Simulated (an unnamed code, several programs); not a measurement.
An 8-atom cell of Cd₄TeSe₃ (Pmm2) from a materials database, relaxed with r2SCAN in the unnamed code (plane waves, PAW): the symmetry is Pmm2 (No. 25, orthorhombic); conventional cell a = 4.417 Å, b = 8.833 Å, c = 6.222 Å, 30.35 Å³ an atom. Cd has 3 Se at 2.65–2.67 Å and 1 Te at 2.82 Å; Cd has 4 Se at 2.67 Å; Cd has 2 Se at 2.67 Å and 2 Te at 2.81 Å; Te has 4 Cd at 2.81–2.82 Å; Se has 4 Cd at 2.67 Å; Se has 4 Cd at 2.65–2.67 Å. The cell was then scaled with its shape and fractional coordinates held, which makes it stiffer than a relaxed compression. The values are computed, spin-unpolarised, and not measurements.

```csv
V (Å³/atom),E (meV/atom)
28.526,18.42
29.436,4.32
30.346,0.00
32.167,14.91
```

Task: Pass a cubic E = c₀ + c₁u + c₂u² + c₃u³, with u = V − 30.119 Å³, through these points.

Result: c₀ = 0.24, c₁ = -2.238, c₂ = 5.247, c₃ = -0.3210 (meV and Å³).

Task: Where is the minimum, and what bulk modulus follows?

Result: dE/du = 0 at u = +0.218, so V₀ = 30.34 Å³. B = V₀ d²E/dV² = 30.34 × (2c₂ + 6c₃u) = 30.34 × 10.076 = 306 meV/Å³, and 1 meV/Å³ is 0.16022 GPa: 49 GPa. A third-order Birch-Murnaghan fit to all five points gives 30.34 Å³ and 48 GPa.

Task: Predict the energy and the pressure at the withheld volume, 31.257 Å³.

Result: With u = +1.138: E ≈ 4.02 meV and P = −dE/dV ≈ -1.36 GPa. The run gives 3.96 meV and, from its stress, -1.35 GPa.

Run times: 5 of the runs behind this (r2SCAN single point; inputs of 8 atoms) took 68 to 80 s of wall time each (median 79 s), on 2 threads of Arm Neoverse V1. Launch command: `dft run input.yaml --threads 2 --pin off --max-ram 3686MiB --backend cpu --events-out ev --progress --plain --runs-dir out`. The hosts were shared with other jobs. The unnamed code was a development build.
